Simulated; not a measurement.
Straining Bi2Pd

All numbers below come from DFT PBEsol, scalar-relativistic, plane waves, PAW. Settings: 420 eV cutoff, 10×10×4 k-mesh, Gaussian smearing of 0.10 eV, no spin polarisation.

The relaxed crystal:

```yaml
crystal:
  lattice:
    - [3.35990, 0.00000, 0.00000]
    - [0.00000, 3.35990, 0.00000]
    - [0.00000, 0.00000, 12.79986]
  atoms:
    - { symbol: Bi, position: [0.00000, 0.00000, 0.36303] }
    - { symbol: Bi, position: [0.50000, 0.50000, 0.13697] }
    - { symbol: Bi, position: [0.50000, 0.50000, 0.86303] }
    - { symbol: Bi, position: [0.00000, 0.00000, 0.63697] }
    - { symbol: Pd, position: [0.00000, 0.00000, 0.00000] }
    - { symbol: Pd, position: [0.50000, 0.50000, 0.50000] }
```

Deformation: biaxial strain in the a-b plane, with the length and tilt of c and the atoms relaxed, all within the symmetry that the strain leaves. Energies are extrapolated to zero smearing. On this cell's mesh the reference holds a stress of up to 0.19 GPa.

Spin–orbit coupling is left out, which can shift energies with elements as heavy as these.

```csv
strain (%),ΔE (meV/atom),a (Å),b (Å),c (Å)
-4.5,37.0,3.209,3.209,13.555
-3.0,16.3,3.259,3.259,13.272
-1.5,4.2,3.309,3.309,13.032
+0.0,0.0,3.360,3.360,12.800
+1.5,2.6,3.410,3.410,12.565
+3.0,13.1,3.461,3.461,12.373
+4.5,29.5,3.511,3.511,12.140
```

(1) What stiffness (1/V) d²E/dε² at zero strain does a cubic fit over all points give?

(2) How does the free axis c answer a small strain?

Results:

(1) A cubic fit gives (1/V) d²E/dε² = 220 GPa at zero strain (twice the biaxial modulus).

(2) Between the innermost points its strain is -1.22 times the applied one.

Wall-clock times with 6 atoms in the input, where recorded: PBEsol single point, 23 s on one thread of Arm Neoverse V1; PBEsol cell relaxation (6 runs), 2 to 2.7 min each on one thread of Arm Neoverse V2. Launch command: `dft run input.yaml --threads 1 --pin off --max-ram 2560MiB --backend cpu --events-out ev --progress --plain --runs-dir out`. This isn't a like-for-like benchmark. The hosts were shared with other jobs. The program was a development build.
